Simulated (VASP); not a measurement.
AlAs:

```
As Al
1.0
     4.00418   -0.02916   -0.00531
    -2.02734    3.45505    0.08381
    -0.00872    0.15402    6.62798
As Al
2 2
Direct
  0.66667 0.33333 0.87532
  0.33333 0.66667 0.37532
  0.66667 0.33333 0.50068
  0.33333 0.66667 0.00068
```

The cell comes from a database or a generator and needn't be the stable form of this composition.

The cell isn't the ideal one: cell strained at random at fixed volume.

```yaml
Program: VASP 6.6.1
Task: relaxation of cell and atoms
Functional: LDA
Potentials_or_basis: VASP PAW LDA potentials, release 64 (As, Al)
Cutoff: 600 eV
k_mesh: 8 × 8 × 4
Occupations: tetrahedron
Spin: no spin polarisation
```

At the start: pressure -1.3 GPa; volume 22.81 Å³/atom.

**Question.** Where does the relaxation end?

**Answer.** Over 6 steps the energy falls by 10.5 meV/atom and the volume is 22.40 Å³/atom (-1.8 %); space group P6_3mc (No. 186, to 0.05 Å).

The path:
| step | energy change (eV) | largest force (eV/Å) | pressure (GPa) | volume (Å³) |
| --- | --- | --- | --- | --- |
| 1 | 0.0000 | 0.3544 | -1.30 | 91.25 |
| 2 | -0.0338 | 0.1980 | 0.65 | 88.80 |
| 3 | -0.0352 | 0.1112 | 0.29 | 89.20 |
| 4 | -0.0394 | 0.0997 | 0.02 | 89.53 |
| 5 | -0.0402 | 0.1076 | -0.15 | 89.75 |
| 6 | -0.0419 | 0.0181 | -0.04 | 89.62 |

Final structure:
```yaml
crystal:
  lattice:
    - [3.97946, -0.00033, 0.00054]
    - [-1.99001, 3.44449, 0.00087]
    - [0.00112, 0.00283, 6.53839]
  atoms:
    - { symbol: As, position: [0.66683, 0.33383, 0.87525] }
    - { symbol: As, position: [0.33344, 0.66675, 0.37525] }
    - { symbol: Al, position: [0.66668, 0.33293, 0.50075] }
    - { symbol: Al, position: [0.33305, 0.66649, 0.00074] }
```

Timing: the LDA cell relaxation behind this (4 atoms in its input) needed 3.9 min on one MPI rank of Intel Xeon 6975P-C (Granite Rapids). Command: `mpirun -np 1 vasp_std > vasp.out`. The host was shared with other jobs, which can slow a run.
